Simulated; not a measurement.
Levels of a Ta2C(0 1 2) slab: a plane-wave DFT calculation with the program.

Miller indices refer to the conventional cell of P-3m1 (No. 164), a = 3.122 Å, b = 3.122 Å, c = 4.962 Å, α = 90.00°, β = 90.00°, γ = 120.00°.

The slab has 18 planes, was cut to end in Ta at the top (+c) and Ta at the bottom, and its atoms stand where a relaxation without spin-orbit coupling left them. Listed are levels within 1.2 eV of the Fermi level, the 22 nearest at most. Weights are Löwdin projections on the datasets' atomic orbitals, as shares of the full norm: they are low for levels that spill into the vacuum or into shells that a dataset lacks. Two planes next to each face count as outer, 4 of 18 in all, so a level spread evenly over the slab has a weight near 0.22.

```xyz
18
Lattice="3.1216 0.0000 0.0000 0.0000 7.3383 0.0000 0.0000 0.0000 24.7695" Properties=species:S:1:pos:R:3 pbc="T T T"
Ta    0.0000    3.8858    7.6380
C     1.5608    5.3801    7.7601
Ta    0.0000    6.8150    8.2591
Ta    1.5608    1.8403    9.3019
C     0.0000    3.3513    9.6716
Ta    1.5608    4.8502   10.0100
Ta    0.0000    7.1810   11.1498
C     1.5608    1.3524   11.4548
Ta    0.0000    2.8612   11.7706
Ta    1.5608    5.2110   12.9989
C     0.0000    6.7197   13.3147
Ta    1.5608    0.8911   13.6197
Ta    0.0000    3.2219   14.7596
C     1.5608    4.7209   15.0979
Ta    0.0000    6.2318   15.4676
Ta    1.5608    1.2571   16.5105
C     0.0000    2.6920   17.0094
Ta    1.5608    4.1863   17.1315
```

Computed with DFT PBE, scalar-relativistic, plane waves, PAW.

Cutoff 420 eV; k points 11×5×1 on the computed 18-atom cell (Γ-centred); Gaussian smearing, width 0.10 eV; no spin polarisation. A dipole correction removes the field between periodic images along c.

Launched as
```bash
dft run input.yaml --threads 8 --pin off --max-ram 15360MiB --backend cpu --events-out ev --progress --plain --runs-dir out
```

2.4 min on 8 threads of Arm Neoverse V1, with other jobs on the host, peak memory 4.7 GiB

Levels at X (0.500, 0.000), in eV from the Fermi level, with weights (averaged over levels within 1.5 meV, which needn't be degenerate by symmetry):
```
 level  levels within 1.5 meV  outer two planes of both faces
-1.182                      2                            0.36
-0.972                      2                            0.19
-0.160                      2                            0.47
 0.049                      2                            0.53
 0.186                      2                            0.62
```

Levels at Γ (0.000, 0.000), in eV from the Fermi level, with weights (averaged over levels within 1.5 meV, which needn't be degenerate by symmetry):
```tsv
level	outer two planes of both faces
-1.178	0.38
-1.120	0.38
-1.044	0.14
-0.556	0.08
-0.495	0.46
-0.281	0.42
-0.155	0.44
0.189	0.70
0.215	0.32
0.266	0.42
0.355	0.24
0.378	0.10
0.677	0.32
1.130	0.28
1.152	0.60
```

Levels at Y (0.000, 0.500), in eV from the Fermi level, with weights (averaged over levels within 1.5 meV, which needn't be degenerate by symmetry):
```tsv
level	outer two planes of both faces
-1.132	0.56
-1.055	0.36
-0.947	0.42
-0.736	0.20
-0.503	0.20
-0.299	0.20
-0.175	0.48
-0.074	0.16
-0.047	0.48
0.485	0.66
0.570	0.64
0.601	0.36
1.136	0.16
```

Levels at S (0.500, 0.500), in eV from the Fermi level, with weights (averaged over levels within 1.5 meV, which needn't be degenerate by symmetry):
| level | levels within 1.5 meV | outer two planes of both faces |
| --- | --- | --- |
| -0.874 | 2 | 0.24 |
| -0.737 | 2 | 0.33 |
| -0.549 | 2 | 0.54 |
| -0.175 | 2 | 0.52 |
| 0.302 | 2 | 0.36 |
| 0.989 | 2 | 0.36 |

Bands cross the Fermi level. 5 of the listed levels have a weight of 0.6 or more on the outer planes; the nearest to the Fermi level is at 0.19 eV at X. The work function of the top face is 3.73 eV. In a slab this thin the states of the two faces can couple and split. Spin-orbit coupling is left out, which matters for the bands of heavy elements.
